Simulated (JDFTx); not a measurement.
**RbBr: equation of state with LDA**

Crystal: RbBr.

```
CELL_PARAMETERS angstrom
0.00000 3.42700 3.42700
3.42700 0.00000 3.42700
3.42700 3.42700 0.00000
ATOMIC_POSITIONS crystal
Rb 0.00000 0.00000 0.00000
Br 0.50000 0.50000 0.50000
```

| Item | Value |
| --- | --- |
| Program | JDFTx 1.7.0 (patched build) |
| Task | equation of state |
| Functional | LDA |
| Potentials or basis | PseudoDojo-SR-LDA-0.4.1-standard with smoothed tails |
| Cutoff | 599 eV |
| Density cutoff | 4789 eV |
| k mesh | 7 × 7 × 7 |
| Occupations | fermi-dirac, width 0.05 eV |
| Spin | no spin polarisation |

```yaml
Equilibrium_volume: "37.06 Å³/atom (rough: see the caveat)"
Bulk_modulus: 18.5 GPa (rough)
```

Energy against volume, from the lowest point:
| volume (Å³/atom) | energy (meV/atom) |
| --- | --- |
| 37.833 | 0.00 |
| 38.638 | 2.67 |
| 39.443 | 6.89 |
| 40.248 | 12.46 |
| 41.053 | 19.22 |
| 41.858 | 26.98 |
| 42.663 | 35.65 |

Caveat: the minimum lies near or beyond the end of the volumes run.
